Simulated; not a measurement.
The system is TiS.

```
CELL_PARAMETERS angstrom
3.26717 0.00000 0.00000
-1.63359 2.82945 0.00000
0.00000 0.00000 3.21706
ATOMIC_POSITIONS crystal
Ti 0.66667 0.33333 0.00000
S 0.00000 0.00000 0.50000
```

The cell comes from a database or a generator and needn't be the stable form of this composition.

Below is the output of the program for this cell. Logs are shortened: lines on timing, memory, paths and dates and some standing lists are left out, and cuts for length are marked.

```text
Warning: RAYON_NUM_THREADS=1 ignored (pool sized by the plan → 1); use --threads N
LAPW: plane waves up to 8.339 Å⁻¹, error target 5.0e-4 eV per atom; small_component_spin mean_spin; S in spheres of 1.104 Å, 14 of its electrons in bands, Dirac shells []; Ti in spheres of 1.375 Å, 12 of its electrons in bands, Dirac shells [] (how accurate: hamiltonian.pseudopotentials.lapw.basis_error, Limitations)
Engine: dft, x86_64-unknown-linux-gnu
Pseudopotentials: kind: all_electron
Pseudopotential: Ti, LAPW, valence charge 12, lapw/all_electron/scalar/gaussian/Ti, Koelling and Harmon's equation, gaussian nucleus
Pseudopotential: S, LAPW, valence charge 14, lapw/all_electron/scalar/gaussian/S, Koelling and Harmon's equation, gaussian nucleus
Functional definition: unnamed
  exchange = pbe_x(kappa = 1.245)
  correlation = pw_c
this run first makes a single point of its starting geometry on two collinear spin channels, or without spin where it has no moments, for its own SCFs to start from. `scf.lower_state_search: off` leaves that single point out
Crystal: 2 atoms, lattice volume = 29.740 Å³
Basis set: ecut = 264.96926830760304 eV, 315 PW (Γ), exchange–correlation at level 2
Bands: 18, of which v1, the nominal top of the filled ones, is band 13 counted from 1 (12 counted from 0)
Symmetry: 12 space group operations
Space group: P-6m2 (ITA 187), of the structure as read, at distance tolerance 3.1e-5 Å
Magnetic group: BNS 187.209 (UNI 1439), of the structure as read, at distance tolerance 3.1e-5 Å
k-points: 32 of 294 (time reversal used)
Non-local potential: Ti, projectors of the file, none
Non-local potential: S, projectors of the file, none
Initial density: superposition of atomic densities (chi_scale 0.1, normalization cell, long waves kept (reshape's long-wave potential 0.00 eV rms))
Starting moments: Σ|m| = 0.999 μB on 1 of 2 sites
Initial wavefunctions: plane waves of lowest kinetic energy (no species holds an atomic orbital)
Functional: x = revpbe(κ = 1.245, μ = 0.2195149727645171), c = lda
[... 45 lines left out ...]
Internal energy: -34143.831784 eV  (E = F + TS)
E sigma→0 (E₀):  -34143.832181 eV
Entropy (-TS):   -0.000596 eV (-0.298 meV/atom)
Fermi energy:    14.553514 eV
Step filling:    the computed levels leave a gap of 0.0000 eV = 0.0 smearing widths at the electron count; against every level under it full and every level over it empty, smearing changes F+E_penalty+E_count by -1.785 meV and its σ→0 estimate by -1.587 meV
--- Per-component energies (eV) ---
  E_band       = -1323.605228
  E_kinetic    = 34402.925175
  E_xc         = -1895.553825
  E_electrostatic = -66651.203134  (all electrons and nuclei)
  E_smearing   = -0.000596  (= −TS)
  E_closure    = 0.000000  (closes the sum)
  E_atoms      = -34133.098813  (free atoms, spherical and without spin; not in F)
  Σ components = -34143.832380   (vs F -34143.832380, Δ=0.00e0)
  Basis errors (estimates in eV, not in F): energy 2.2e-4 per atom: plane waves 1.9e-4 (1.0e-4 summed), levels above the bands 0.0e0, relativity 1.2e-7, radial functions 2.1e-5, core shells 1.1e-7; eigenvalues (radial functions only) 5.8e-7; not estimated: angular momenta, meshes, grids; target (lapw.basis_error) 5.0e-4; muffin-tin radii S 1.104 Å, Ti 1.375 Å
--- Forces (eV/Å), atoms counted from 1 ---
  atom   1  Ti    -0.00000000    -0.00000000    -0.00000000
  atom   2  S      0.00000000    -0.00000000     0.00000000
  max |Σ_I F_I| component: 3.24e-17 eV/Å
--- Stress (GPa, compression-positive) ---
       13.540316       0.000000      -0.000000
       -0.000000      13.540316       0.000000
       -0.000000       0.000000      14.215846
  P = ⅓ Tr σ = 13.7655 GPa (137.655 kbar)
--- Band table (eV; the first three rows and the last of 32) ---
  k-point 0: bands = ["-192.4006", "-192.4006", "-137.1561", "-137.1561", "-137.1494", "-137.1494", "-137.1494", "-137.1494", "-42.9616", "-42.9616", "-19.2649", "-19.2649", "-19.0938", "-19.0938", "-19.0938", "-19.0938", "-1.2735", "-1.2735", "11.2705", "11.2705", "11.2705", "11.2705", "11.6874", "11.6874", "12.4556", "12.4556", "15.7419", "15.7419", "15.7419", "15.7419", "16.9840", "16.9840", "16.9840", "16.9840"]
  k-point 1: bands = ["-192.4006", "-192.4006", "-137.1561", "-137.1561", "-137.1494", "-137.1494", "-137.1494", "-137.1494", "-42.9582", "-42.9582", "-19.3102", "-19.3102", "-19.0899", "-19.0899", "-19.0899", "-19.0899", "-0.9911", "-0.9911", "9.7543", "9.7543", "11.4120", "11.4120", "11.4120", "11.4120", "13.8736", "13.8736", "15.0444", "15.0444", "15.0444", "15.0444", "17.2705", "17.2705", "17.2705", "17.2705"]
  k-point 2: bands = ["-192.4006", "-192.4006", "-137.1561", "-137.1561", "-137.1494", "-137.1494", "-137.1494", "-137.1494", "-42.9513", "-42.9513", "-19.3997", "-19.3997", "-19.0820", "-19.0820", "-19.0820", "-19.0820", "-0.3267", "-0.3267", "7.6458", "7.6458", "11.6824", "11.6824", "11.6824", "11.6824", "14.4433", "14.4433", "14.4433", "14.4433", "15.3067", "15.3067", "16.8191", "16.8191", "16.8191", "16.8191"]
  k-point 31: bands = ["-192.4006", "-192.4006", "-137.1561", "-137.1561", "-137.1494", "-137.1494", "-137.1494", "-137.1494", "-42.9262", "-42.9262", "-19.3875", "-19.3875", "-19.2232", "-19.2232", "-19.1738", "-19.1738", "0.9042", "0.9042", "8.2626", "8.2626", "8.3386", "8.3386", "9.8232", "9.8232", "14.2447", "14.2447", "16.4598", "16.4598", "16.7396", "16.7396", "17.1455", "17.1455", "18.5593", "18.5593"]
```

Task: Write the input and the command behind it.

Result: Single point with revPBE-LDA, non-collinear spin, ferromagnetic start. The files as run (others can give the same):

input.yaml
```yaml
crystal:
  lattice:
    - [3.2671707815, 0.0, 0.0]
    - [-1.6335853908, 2.8294528953, 0.0]
    - [0.0, 0.0, 3.21706211]
  atoms:
    - { symbol: Ti, position: [0.6666666667, 0.3333333333, 0.0], spin: 0.999, spin_axis: [0.57735, 0.57735, 0.57735] }
    - { symbol: S, position: [0.0, 0.0, 0.5] }
kpoints:
  mp_grid: { grid: [7, 7, 6] }
scf:
  occupations: { method: cold, width: 0.15 }
  lower_state_search: light
hamiltonian:
  xc: { exchange: revpbe, correlation: lda }
  pseudopotentials: { kind: all_electron, lapw: { basis_error: 0.0005 } }
magnetization:
  noncollinear: true
output:
  forces: true
  stress: true
  eigenvalues: true
```

Potentials or basis: all-electron LAPW, scalar-relativistic.
Launch:
```console
$ dft run input.yaml --threads 1 --pin off --max-ram 2560MiB --backend cpu --events-out ev --progress --plain --runs-dir out
```

Caveat: the program listed the state as in doubt; the k mesh is thin for a metal, which can move the energy by tens of meV per atom; the starting moments weren't kept.

Run time: the revPBE-LDA single point behind this (2 atoms in its input) took 36 s of wall time on one thread of Intel Xeon 6975P-C (Granite Rapids), with a peak memory of 0.56 GiB. The host was shared with other jobs. The program was a development build.
